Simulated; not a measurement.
**RbSn₂P₃O₁₂, one structure, two calculations**

Cell: a refined structure from the COD whose atoms were relaxed with PBE, the cell held.

```cif
data_RbSn2P3O12
_symmetry_space_group_name_H-M 'R-3:H'
_symmetry_Int_Tables_number 148
_cell_length_a 8.3400
_cell_length_b 8.3400
_cell_length_c 24.0070
_cell_angle_alpha 90.000
_cell_angle_beta 90.000
_cell_angle_gamma 120.000
loop_
_atom_site_label
_atom_site_type_symbol
_atom_site_symmetry_multiplicity
_atom_site_Wyckoff_symbol
_atom_site_fract_x
_atom_site_fract_y
_atom_site_fract_z
Rb1 Rb 3 b 0.0000 0.0000 0.5000
Rb2 Rb 3 a 0.0000 0.0000 0.0000
Sn3 Sn 6 c 0.0000 0.0000 0.3516
Sn5 Sn 6 c 0.0000 0.0000 0.8441
P P 18 f 0.6650 0.0421 0.5829
O13 O 18 f 0.4718 0.8886 0.5636
O19 O 18 f 0.9676 0.7812 0.3053
O25 O 18 f 0.7904 0.9581 0.5939
O31 O 18 f 0.7611 0.1936 0.5376
```

One atom of each set is listed; the run and its k-mesh use a cell of 36 atoms with edges of 9.34, 9.34, 9.34 Å.

First run. Method: Kohn–Sham DFT, PBE, plane waves and PAW, scalar-relativistic, 420 eV cutoff, Γ-centred 4×4×4 k-points, Fermi–Dirac smearing 0.02 eV.

```tsv
site	V_zz (10²¹ V/m²)	η
Rb1	-7.56	0.00
Rb2	-5.29	0.00
Sn3	-2.68	0.00
Sn5	-1.85	0.00
P	0.69	0.87
O13	12.12	0.24
O19	12.20	0.24
O25	11.56	0.41
O31	10.99	0.42
```

Second run. The same atoms and settings, except that the functional is LDA.

Task: Given the first result, estimate the second.

Result: 

```tsv
site	V_zz	η	change of V_zz
Rb1	-7.45	0.00	+0.11
Rb2	-5.13	0.00	+0.16
Sn3	-2.63	0.00	+0.05
Sn5	-1.81	0.00	+0.04
P	0.68	0.90	-0.01
O13	11.87	0.24	-0.25
O19	11.96	0.24	-0.24
O25	11.33	0.40	-0.23
O31	10.77	0.42	-0.22
```

The largest change of V_zz is on O13, from 12.12 to 11.87. In per cent, |V_zz| changes by -3 to -1 on Rb, -2 on Sn, -2 on P, -2 on O (all sites that start above 0.5).

Without spin–orbit coupling (the program notes it for Rb and Sn) the gradients can shift by some per cent, and by up to a factor of two, as the program warns.
For the second run: At this cell the LDA pressure is -6 GPa, so with LDA the cell would shrink if it were relaxed. The largest force is 0.4 eV/Å, so the atoms aren't at the calculated equilibrium and relaxing them would move these values.

Of two timed runs behind this (inputs of 36 atoms), the shorter took 2.8 min of wall time and the longer 7.9 min, on one thread of Arm Neoverse V1. Launch command: `dft run input.yaml --threads 1 --pin off --max-ram 3072MiB --backend cpu --events-out ev --progress --plain --runs-dir out`. The hosts were shared, so the times are rough. The program was a development build.
